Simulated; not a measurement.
Runs of the program on Ta2Se. The structure is tetragonal, space group P4/nmm (No. 129). Conventional cell: a = 3.375 Å, b = 3.375 Å, c = 9.832 Å, α = 90.00°, β = 90.00°, γ = 90.00°. Ta (site symmetry 4mm) has 9 Ta at 2.83 to 3.17 Å and 1 Se at 2.84 Å as nearest neighbours. Around Ta (site symmetry 4mm) lie 4 Se at 2.67 Å and 4 Ta at 2.90 Å. Se (site symmetry 4mm) has 5 Ta at 2.67 to 2.84 Å as nearest neighbours.

```tsv
task	level	U	cell	k mesh	points for each segment of the path	hubbard projectors	double counting	gap on the mesh (eV)	pressure (GPa)	relaxed volume (Å³/atom)	largest force (eV/Å)
band structure	PBEsol+U	Ta d U = 3 eV	as given	8 × 8 × 3	14	ortho-atomic (the default)	fll (the default)	none	-0.7	-	0.11
single point	PBE0	-	as given	6 × 6 × 2	-	-	-	none	-	-	0.19
relaxation of cell and atoms	LDA	-	relaxed	8 × 8 × 3	-	-	-	none	0.0	(c)	-
relaxation of cell and atoms	PBEsol+D3(BJ)	-	relaxed	8 × 8 × 3	-	-	-	none	0.0	17.24	-
band structure	PBEsol+U	Ta d U = 6 eV	as given	8 × 8 × 3	14	ortho-atomic (the default)	fll (the default)	none	(d)	-	1.01
band structure	PBEsol+U	Ta d U = 4 eV	as given	8 × 8 × 3	14	ortho-atomic (the default)	fll (the default)	none	(a)	-	0.27
band structure	PBEsol+U	Ta d U = 5 eV	as given	8 × 8 × 3	14	ortho-atomic (the default)	fll (the default)	none	1.7	-	0.54
band structure	PBEsol+U	Ta d U = 8 eV	as given	8 × 8 × 3	14	ortho-atomic (the default)	fll (the default)	none	(b)	-	1.87
```

Alike in all rows: potentials or basis built-in PAW; no spin polarisation; cutoff (eV) 420; smearing fermi-dirac 0.05 eV.

Estimate the missing entries.

(a) 0.3; (b) 12.3; (c) 17.96; (d) 3.8.

Caveats: the PAW data sets come from PBE, with cores solved anew for the run's functional, which leaves a small shift of forces and pressure; U without spin polarisation on a metal has little footing (some runs); the plane-wave basis is chosen anew once the cell has moved, so the energies of steps on either side of that aren't comparable (some runs); forces of over 1 eV/Å show positions far from the minimum, so gaps and moduli don't describe the material at rest (some runs); pairwise dispersion overbinds metals, which lowers pressure and volume (some runs).

A k mesh can miss the band edges, and the runs leave out spin-orbit coupling on Se, Ta.

A gap of «none» marks a metal or a gap under the smearing width.

Not every run made on this cell is shown here.

Wall time of the runs with 6 atoms in the input: PBEsol+U band structure (5 runs), 46 to 57 s each on 2 threads; PBE0 single point, 65 s on one NVIDIA H100 GPU, with 2 threads; LDA cell relaxation, 88 s on 2 threads; PBEsol+D3(BJ) cell relaxation, 96 s on 2 threads. They ran on 2 threads of AMD EPYC 7R13 (Zen 3) or Intel Xeon at 2.5 GHz (Skylake/Cascade Lake), plus one NVIDIA H100 GPU for one of the runs. Launch command of the longest: `dft run input.yaml --threads 2 --pin off --max-ram 5632MiB --backend cpu --events-out ev --progress --plain --runs-dir out`. Each time covers all that its run computed. The hosts were shared with other jobs. The program was a development build.
